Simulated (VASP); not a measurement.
The system is Ga11NiP12 (a cell with a defect).

```
CELL_PARAMETERS angstrom
0.00000 8.17575 8.17575
5.45050 0.00000 5.45050
5.45050 5.45050 0.00000
ATOMIC_POSITIONS crystal
Ni 0.00527 0.99836 0.99612
Ga 0.99926 0.00228 0.49982
Ga 0.99749 0.50265 0.00107
Ga 0.99804 0.50087 0.50065
Ga 0.32872 0.00220 0.00171
Ga 0.32787 0.00244 0.50471
Ga 0.32620 0.50510 0.00200
Ga 0.33223 0.50028 0.49997
Ga 0.66620 0.00447 0.00205
Ga 0.66837 0.00241 0.49217
Ga 0.66678 0.49465 0.00062
Ga 0.66545 0.50090 0.49893
P 0.07709 0.12210 0.11994
P 0.07734 0.12225 0.64169
P 0.07576 0.64386 0.12174
P 0.08225 0.62622 0.62507
P 0.41339 0.12764 0.12716
P 0.41685 0.12518 0.62462
P 0.41541 0.62509 0.12466
P 0.41476 0.62606 0.62563
P 0.76737 0.11755 0.11506
P 0.74922 0.12538 0.62483
P 0.74763 0.62731 0.12358
P 0.74860 0.62604 0.62441
```

Base run:

```yaml
Program: VASP 6.6.1
Functional: PBEsol
Potentials_or_basis: VASP PAW PBE potentials, release 64 (Ni, Ga_d, P)
Cutoff: 350 eV
k_mesh: 2 × 3 × 3
Occupations: gaussian, width 0.03 eV
Spin: collinear spin, ferromagnetic start
Starting_moments: "[1.0, 0.0, 0.0, 0.0, 0.0, 0.0, 0.0, 0.0, 0.0, 0.0, 0.0, 0.0, 0.0, 0.0, 0.0, 0.0, 0.0, 0.0, 0.0, 0.0, 0.0, 0.0, 0.0, 0.0] μB"
Fixed_moment: 1 μB
Hubbard_terms: Ni d U = 5 eV
```

Its results: pressure -2.5 GPa; net moment 1.00 μB per cell; site moments Ni +0.71; Ga +0.00, +0.01; P +0.01, -0.00, +0.02, +0.00, +0.04 μB; largest force 0.136 eV/Å.

Task: After a change of settings the same cell gave: pressure -2.3 GPa; net moment 1.50 μB per cell; site moments Ni +0.91; Ga +0.01, +0.00; P +0.06, +0.05, -0.01, +0.02, +0.00, -0.00, +0.04 μB; largest force 0.067 eV/Å. Which change was it?
A. k mesh from 2 × 3 × 3 to 2 × 2 × 2; hubbard terms from Ni d U = 5 eV to none
B. k mesh from 2 × 3 × 3 to 2 × 2 × 2; fixed moment from 1 μB to none
C. k mesh from 2 × 3 × 3 to 2 × 2 × 2; hubbard terms from Ni d U = 5 eV to Ni d U = 7 eV

Result: B.

Caveats: some runs use coarse meshes; the cutoff is under 1.25 times the usual one of these potentials, so pressure, stress and relaxed cells hold a basis-set (Pulay) error; the PAW data sets were made with another functional, which shifts forces and pressure a little; the U is typed as a test and isn't derived for this compound; the total moment is fixed, so each spin has its own Fermi level (some runs).

Wall time of the runs with 24 atoms in the input: PBEsol single point, 22 min; PBEsol+U single point (3 runs), 23 to 34 min each. They ran on one MPI rank of Intel Xeon Platinum 8259CL (Skylake/Cascade Lake). Launch command: `mpirun -np 1 vasp_std > vasp.out`. The times give a sense of scale, and aren't a controlled comparison. The hosts were shared with other jobs.
